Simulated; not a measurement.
Trial structures of InSb: starts and ends

Computed with DFT PBE, scalar-relativistic, plane waves, PAW. Settings: cutoff 420 eV, Γ-centred meshes spaced at most about 0.3 Å⁻¹, and about 0.25 Å⁻¹ or finer for metals (2π included), Gaussian smearing. No spin polarisation in the final relaxations.

Each guess was relaxed in cell and atoms at zero pressure, within the symmetry of its start. These are static total energies at zero pressure. Coordination counts Sb atoms around In (those within 1.25 times the shortest such distance or 1.15 times the sum of covalent radii; the shortest distance is added where it is long for a bond; a slash parts the counts of unlike sites).

```csv
guess,made from,start group,V start (Å³/atom),end group,V end (Å³/atom),coordination at the end,gap on mesh (eV),E over the lowest end (meV/atom)
1,WC type,P-6m2,22.5,P-6m2 (tungsten carbide),30.2,In 6,0,203
2,a cell as deposited in COD,Pmm2,25.1,P4/mmm,29.7,In 2,0,191
3,a Materials Project cell,Cmc2_1,35.2,P6_3mc (wurtzite),36.5,In 4,0,11
4,a cell as deposited in COD,Pmmn,23.4,Pmmn,28.2,In 6,0,132
5,random cell,P4/mmm,32.0,?,?,?,?,?
6,a cell as deposited in COD,F-43m,34.0,F-43m (zinc blende),36.5,In 4,0,0
```

Guess 5 as it starts:

```cif
data_structure
_symmetry_space_group_name_H-M 'P4/mmm'
_symmetry_Int_Tables_number 123
_cell_length_a 4.4571
_cell_length_b 4.4571
_cell_length_c 9.6612
_cell_angle_alpha 90.000
_cell_angle_beta 90.000
_cell_angle_gamma 90.000
_cell_volume 191.92
loop_
_atom_site_label
_atom_site_type_symbol
_atom_site_symmetry_multiplicity
_atom_site_Wyckoff_symbol
_atom_site_fract_x
_atom_site_fract_y
_atom_site_fract_z
_atom_site_occupancy
In1 In 2 f 0.50000 0.00000 0.00000 1
In2 In 1 c 0.50000 0.50000 0.00000 1
Sb1 Sb 2 g 0.00000 0.00000 0.77557 1
Sb2 Sb 1 b 0.00000 0.00000 0.50000 1
```

Question: Predict the end of this guess and its energy over the lowest end.

Answer: It ends in space group P4/mmm (No. 123), with a = 5.777 Å, c = 8.742 Å, 48.6 Å³/atom and no gap. It lies 0.59 eV/atom over the lowest end, above guess 1 and so the highest of the set. Counting Sb atoms around In, this end has In 4/8 from 4.4 Å and the lowest (guess 6) has In 4. This end holds Sb–Sb units of three or more atoms (shortest 2.75 Å); in the lowest (guess 6) the shortest Sb–Sb distance is 4.69 Å.

```cif
data_structure
_symmetry_space_group_name_H-M 'P4/mmm'
_symmetry_Int_Tables_number 123
_cell_length_a 5.7770
_cell_length_b 5.7770
_cell_length_c 8.7417
_cell_angle_alpha 90.000
_cell_angle_beta 90.000
_cell_angle_gamma 90.000
_cell_volume 291.75
loop_
_atom_site_label
_atom_site_type_symbol
_atom_site_symmetry_multiplicity
_atom_site_Wyckoff_symbol
_atom_site_fract_x
_atom_site_fract_y
_atom_site_fract_z
_atom_site_occupancy
In1 In 2 f 0.50000 0.00000 0.00000 1
In2 In 1 c 0.50000 0.50000 0.00000 1
Sb1 Sb 2 g 0.00000 0.00000 0.81496 1
Sb2 Sb 1 b 0.00000 0.00000 0.50000 1
```

Formation energies are uncorrected and refer to the elements' standard structures at the same level.

Question: Is the lowest end bound against the elements?

Answer: Yes: its formation energy is −0.13 eV/atom. Whether it is stable depends on the other phases of the system, which aren't compared here.

For metals, differences of a few meV/atom aren't resolved. These runs have no spin–orbit coupling, which can matter for Sb. The zero gap of F-43m, P6_3mc may come from the functional, which often closes small gaps. Cells relaxed within their symmetry can be saddle points. Some candidate types were left out of the draw beforehand, so a known form may be missing.

Timing: 6 of the runs behind this (PBE cell relaxation; inputs of 2 to 6 atoms) took 15 s to 7.7 min of wall time each (median 2.2 min), on one thread of Intel Xeon 6975P-C (Granite Rapids). Launch command: `dft run input.yaml --threads 1 --pin off --max-ram 2560MiB --backend cpu --events-out ev --progress --plain --runs-dir out`. The hosts were shared, so the times are rough. The program was a development build.
